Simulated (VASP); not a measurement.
Here is a VASP 6.6.1 calculation.

Contents of INCAR:

```
PREC     = Accurate       # precision mode
ENCUT    = 520            # plane-wave cutoff, eV
EDIFF    = 1E-7           # SCF threshold, eV
ISMEAR   = 0              # smearing method
SIGMA    = 0.02           # smearing width, eV
LREAL    = F              # projectors in reciprocal space
LASPH    = T              # aspherical terms in the spheres
NELM     = 60             # most SCF steps
ALGO     = Fast           # electronic algorithm
ISIF     = 2              # what is computed and relaxed
LWAVE    = F              # write WAVECAR
LCHARG   = F              # write CHGCAR
GGA      = PS             # functional
```

KPOINTS

```
Automatic mesh
0
Gamma
  8 8 4
```

The input POSCAR:

```
InP
1.0
    4.1681106533      0.0000000000      0.0000000000
   -2.0840553266      3.6096897115      0.0000000000
    0.0000000000      0.0000000000      6.8399900700
In P
2 2
Direct
    0.3333333333      0.6666666667      0.0001962500
    0.6666666667      0.3333333333      0.5001962500
    0.3333333333      0.6666666667      0.3748047500
    0.6666666667      0.3333333333      0.8748047500
```

KPOINTS_OPT

```
path GMKGALHA,LM,KH
15
line-mode
reciprocal
 0.0000000000  0.0000000000  0.0000000000  G
 0.5000000000  0.0000000000  0.0000000000  M

 0.5000000000  0.0000000000  0.0000000000  M
 0.3333333333  0.3333333333  0.0000000000  K

 0.3333333333  0.3333333333  0.0000000000  K
 0.0000000000  0.0000000000  0.0000000000  G

 0.0000000000  0.0000000000  0.0000000000  G
 0.0000000000  0.0000000000  0.5000000000  A

 0.0000000000  0.0000000000  0.5000000000  A
 0.5000000000  0.0000000000  0.5000000000  L

 0.5000000000  0.0000000000  0.5000000000  L
 0.3333333333  0.3333333333  0.5000000000  H

 0.3333333333  0.3333333333  0.5000000000  H
 0.0000000000  0.0000000000  0.5000000000  A

 0.5000000000  0.0000000000  0.5000000000  L
 0.5000000000  0.0000000000  0.0000000000  M

 0.3333333333  0.3333333333  0.0000000000  K
 0.3333333333  0.3333333333  0.5000000000  H
```

Potentials or basis: VASP PAW PBE potentials, release 64 (In_d, P).

Run with:

```console
$ cat potpaw_PBE.64/In_d/POTCAR potpaw_PBE.64/P/POTCAR > POTCAR
$ mpirun -np 1 vasp_std > vasp.out
```

Task: Estimate the pressure.

Result: -0.9 GPa.

Task: Estimate the band gap on the k mesh.

Result: 0.56 eV, direct.

Forces on the atoms (eV/Å):
```
In   0.000  0.000 -0.004
In   0.000  0.000 -0.004
P    0.000  0.000  0.004
P    0.000  0.000  0.004
```

Caveat: the PAW data sets were made with another functional, which shifts forces and pressure a little; spin-orbit coupling is left out, which moves the levels of the heavy elements. PBEsol gaps usually lie below the measured ones, often by a third to a half.

The PBEsol band structure behind this (4 atoms in its input) needed 1.7 min of wall time on one MPI rank of Intel Xeon 6975P-C (Granite Rapids). The host was shared, so the time is rough.
